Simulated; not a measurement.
EuAgAs: frozen-core PAW against all-electron methods

```
Eu Ag As
1.0
     4.51600    0.00000    0.00000
    -2.25800    3.91097    0.00000
     0.00000    0.00000    8.10700
Eu Ag As
2 2 2
Direct
  0.00000 0.00000 0.00000
  0.00000 0.00000 0.50000
  0.33333 0.66667 0.75000
  0.66667 0.33333 0.25000
  0.33333 0.66667 0.25000
  0.66667 0.33333 0.75000
```

Atoms are numbered in the order listed.

The cell is COD entry 7209306, as deposited and not checked against the literature; nothing was relaxed.

Where the f shell is localised, expect the real compound to differ from this run without U.

Other magnetic orders may lie lower; this is the state that the run reached.

No spin–orbit coupling, which matters for the heavy atoms here.

All numbers are computed: DFT, PBE, PAW with the program's default frozen-core files, scalar-relativistic; DFT, PBE, all-electron PAW with datasets made for the crystal, scalar-relativistic; DFT, PBE, all-electron LAPW, scalar-relativistic.

For PAW: a Γ-centred 8×8×4 k mesh, Fermi–Dirac smearing of 0.05 eV, cutoff 420 eV, spin-polarised from start moments Eu1 7, Eu2 7 μB. The crystal-made all-electron datasets (AE datasets) take a cutoff of 300 eV at this cell. LAPW targets a basis error of 0.5 meV/atom. The runs share mesh, smearing and spin set-up. Plane-wave (PAW) pressures include the program's estimate of the Pulay term.

Stress and pressure are positive in compression.

Levels count from the Fermi level.

```csv
quantity,PAW,AE datasets,LAPW
pressure (GPa),?,0.52,0.52
stress xx (GPa),?,0.90,0.90
stress zz (GPa),-0.32,-0.25,-0.25
moment of the cell (μB),13.991,13.991,13.991
highest filled spin-up level at Γ (eV),-0.270,-0.272,-0.272
lowest empty spin-up level at Γ (eV),0.049,0.046,0.046
highest filled spin-up level at L (eV),-0.226,-0.227,-0.227
lowest empty spin-up level at L (eV),?,0.081,0.081
highest filled spin-up level at A (eV),-0.089,-0.090,-0.090
lowest empty spin-up level at A (eV),0.354,0.355,0.355
```

Task: What belongs in the row "stress xx (GPa)", column "PAW"?

Result: 0.84.

Task: Fill in "PAW" for the row "lowest empty spin-up level at L (eV)".

Result: 0.077.

Task: Give the missing entry: row "pressure (GPa)", column "PAW".

Result: 0.45.

Run times: 3 timed runs behind this (inputs of 6 atoms) took 80 s to 6.2 min of wall time each, on 2 threads (processor not recorded). The program was a development build.
